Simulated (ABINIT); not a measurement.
Crystal: MnSe.

```
Se Mn
1.0
     0.00000    2.73429    2.73429
     2.73429    0.00000    2.73429
     2.73429    2.73429    0.00000
Se Mn
1 1
Direct
  0.50000 0.50000 0.50000
  0.00000 0.00000 0.00000
```

The cell is a database's computed one.

- Program: ABINIT 10.8.3 (patched build)
- Task: relaxation of cell and atoms
- Functional: PBEsol
- Potentials or basis: PseudoDojo NC SR PBEsol v0.4 stringent
- Cutoff: 1769 eV
- k mesh: 6 × 6 × 6
- Occupations: fermi-dirac, width 0.05 eV
- Spin: collinear spin, ferromagnetic start
- Starting moments: [0.0, 4.0] μB

At the start: pressure -6.8 GPa; volume 20.44 Å³/atom.

**Question.** How do energy, volume and symmetry change on relaxing?

**Answer.** Over 6 steps the energy falls by 58.9 meV/atom and the volume is 18.13 Å³/atom (-11.3 %); space group Fm-3m (No. 225, to 0.05 Å); moment 4.44 μB per cell.

Step by step:
| step | energy change (eV) | largest force (eV/Å) | pressure (GPa) | volume (Å³) |
| --- | --- | --- | --- | --- |
| 1 | 0.0000 | 0.0000 | -6.76 | 40.89 |
| 2 | -0.0334 | 0.0000 | -6.00 | 40.05 |
| 3 | -0.0992 | 0.0000 | 3.91 | 34.74 |
| 4 | -0.1170 | 0.0000 | -0.79 | 36.59 |
| 5 | -0.1178 | 0.0000 | 0.01 | 36.26 |
| 6 | -0.1178 | 0.0000 | 0.00 | 36.27 |

Final structure:
```yaml
crystal:
  lattice:
    - [0.00000, 2.62722, 2.62722]
    - [2.62722, 0.00000, 2.62722]
    - [2.62722, 2.62722, 0.00000]
  atoms:
    - { symbol: Se, position: [0.50000, 0.50000, 0.50000] }
    - { symbol: Mn, position: [0.00000, 0.00000, 0.00000] }
```

Caveat: a cell with one magnetic atom can't hold antiferromagnetic order, which such compounds often take.

Timing: a run of the PBEsol cell relaxation behind this (2 atoms in its input) took 6.6 min of wall time on 4 MPI ranks of Intel Xeon 6975P-C (Granite Rapids). The command was `mpirun --bind-to none -np 4 abinit run.abi > log 2>&1`. The host was shared, so the time is rough.
